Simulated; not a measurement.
**SrHg, single point**

System: SrHg, a measured crystal structure (space group Pm-3m); the cell holds 2 atoms. Source: COD entry 1523313; it may be a high-temperature, high-pressure or metastable form.

These are results of DFT, PBE, PAW, plane waves, scalar-relativistic in a development build ahead of 0.2.0, not measurements.

Input:

```yaml
crystal:
  lattice:
    - [3.955, 0.0, 0.0]
    - [0.0, 3.955, 0.0]
    - [0.0, 0.0, 3.955]
  atoms:
    - { symbol: Hg, position: [0.0, 0.0, 0.0] }
    - { symbol: Sr, position: [0.5, 0.5, 0.5] }
hamiltonian:
  xc: pbe
  pseudopotentials: { kind: paw }
basis:
  ecutwfc: 420
kpoints:
  mp_grid: { grid: [1, 1, 1] }
scf:
  occupations: { method: fermi_dirac, width: 0.05 }
  lower_state_search: "off"
  algorithm: density_mixing
  max_iter: 50
  mixing: {}
output:
  forces: true
  stress: true
```

The run was started with:
```sh
dft run input.yaml --threads 2 --pin off --max-ram 5120MiB --backend cpu --events-out ev --progress --plain --runs-dir out
```

What the program printed (shortened):

```
Pseudopotentials: kind: paw
Pseudopotential: Hg, paw, valence charge 20, recommended cutoff 420 eV (normal), Hg.paw
Pseudopotential: Sr, paw, valence charge 10, recommended cutoff 420 eV (normal), Sr.paw
Functional definition: PBE
Crystal: 2 atoms, lattice volume = 61.864 Å³
Basis set: ecut = 420 eV, 1213 PW (Γ), exchange–correlation on 54×54×54 points (8 copies of the dense FFT grid, shifted against one another)
Bands: 19, of which v1, the nominal top of the filled ones, is band 15 counted from 1 (14 counted from 0)
Symmetry: 48 space group operations
Space group: Pm-3m (ITA 221), of the structure as read, at distance tolerance 4.0e-5 Å
k-points: 1
Non-local potential: Hg, projectors of the file, l = 0: 3, l = 1: 2, l = 2: 2, l = 3: 1
Non-local potential: Sr, projectors of the file, l = 0: 3, l = 1: 2, l = 2: 2
Initial density: superposition of atomic densities (neutral atoms: chi_scale 0, normalization atom), corrected by the library's trained network
Initial wavefunctions: pseudopotential atomic-orbital guess
Functional: x = pbe(κ = 0.804, μ = 0.2195149727645171), c = pbe(β = 0.06672455060314922)
SCF iter   1: F=—  HF=-17358.008726 eV  |F-HF|=—  |Δ(HF+E_count)|=         —  Δρ=4.33e-2  dr2=2.57e0  ethr=1.77e-3  ⟨swp⟩=6.0  Hψ=97  notcnv=0
preconditioner: auto → Kerker (q_TF=auto, 2.418 Å⁻¹)  [metal: Δε(μ)=0.000 eV  Ē_g=12.912 eV  σ=0.050 eV  W_gap=0.00  n_scr=18 (ndim 8)  ℏωp=21.1 eV  f_vac=0.000  D(μ)=20.00/eV (n_scr^D=460)]
SCF iter   2: F=—  HF=-17357.638605 eV  |F-HF|=—  |Δ(HF+E_count)|=   3.70e-1  Δρ=3.09e-2  dr2=1.42e0  ethr=1.77e-3  ⟨swp⟩=3.0  Hψ=35  notcnv=0
SCF iter   3: F=—  HF=-17357.182057 eV  |F-HF|=—  |Δ(HF+E_count)|=   4.57e-1  Δρ=8.99e-3  dr2=1.20e-1  ethr=1.77e-3  ⟨swp⟩=3.0  Hψ=32  notcnv=0
SCF iter   4: F=—  HF=-17357.144824 eV  |F-HF|=—  |Δ(HF+E_count)|=   3.72e-2  Δρ=1.75e-3  dr2=1.43e-3  ethr=3.99e-4  ⟨swp⟩=4.0  Hψ=34  notcnv=0
SCF iter   5: F=—  HF=-17357.145674 eV  |F-HF|=—  |Δ(HF+E_count)|=   8.51e-4  Δρ=4.88e-4  dr2=1.18e-4  ethr=4.78e-6  ⟨swp⟩=3.0  Hψ=35  notcnv=0
SCF iter   6: F=—  HF=-17357.145745 eV  |F-HF|=—  |Δ(HF+E_count)|=   7.01e-5  Δρ=1.27e-4  dr2=8.88e-6  ethr=3.92e-7  ⟨swp⟩=2.0  Hψ=27  notcnv=0
SCF iter   7: F=—  HF=-17357.145789 eV  |F-HF|=—  |Δ(HF+E_count)|=   4.48e-5  Δρ=2.87e-5  dr2=3.75e-7  ethr=2.96e-8  ⟨swp⟩=3.0  Hψ=34  notcnv=0
SCF iter   8: F=-17357.145790 eV  HF=-17357.145790 eV  |F-HF|=1.55e-9  |Δ(HF+E_count)|=   3.89e-7  Δρ=7.95e-6  dr2=2.93e-8  ethr=3.33e-10  ⟨swp⟩=4.0  Hψ=67  notcnv=0
SCF 1 converged in 8 iterations: F = -17357.145790 eV  dr2 = 2.93e-8
  greatest PAW one-centre occupation: 1.000 electrons in one spin orbital (limit 2), on the Hg atom at site 0 (counted from 0), in its partial waves of l = 0
SCF converged after 8 iterations
Free energy (F): -17357.145790 eV
Harris-Foulkes:  -17357.145790 eV  (|F-HF|=1.55e-9)
Internal energy: -17357.007160 eV  (E = F + TS)
E sigma→0 (E₀):  -17357.076475 eV
Entropy (-TS):   -0.138629 eV (-69.315 meV/atom)
Fermi energy:    12.735383 eV
--- Per-component energies (eV) ---
  E_band       = -568.588137
  E_kinetic    = 850.830419
  E_local      = -3777.635220  (includes V_loc(G=0)·N_el)
  E_nonlocal   = 273.836300
  E_hartree    = 1495.902394
  E_xc         = -393.169874
  E_vxc        = -423.724214  (∫ρ·V_xc dr)
  E_paw        = -12640.264359  (= ΣΔE_a)
  E_vpaw       = -483.691021  (= ΣTr[D̂ρ^β])
  E_aug_tail   = 0.000940  (compensation charges beyond the density's cutoff)
  E_ewald      = -3166.507759
  E_smearing   = -0.138629  (= −TS)
  E_closure    = -0.000000  (closes the sum)
  Σ components = -17357.145790   (vs F -17357.145790, Δ=0.00e0)
--- Forces (eV/Å), atoms counted from 1 ---
  atom   1  Hg     0.00000000     0.00000000     0.00000000
  atom   2  Sr     0.00000000    -0.00000000     0.00000000
  max |Σ_I F_I| component: 3.94e-25 eV/Å
--- Stress (GPa, compression-positive) ---
       -4.838079       0.000000       0.000000
        0.000000      -4.838079       0.000000
        0.000000       0.000000      -4.838079
  P = ⅓ Tr σ = -4.8381 GPa (-48.381 kbar)
```

One k-point is far from converged for this cell: the case tests the SCF and predicts nothing for the material.

One setting is poor on purpose (one k-point (Gamma), no switch to direct minimisation), so the numbers aren't properties of the material.

The run took 0.33 s on 2 threads of Arm Neoverse V2, on a shared host, peak memory 0.27 GiB.
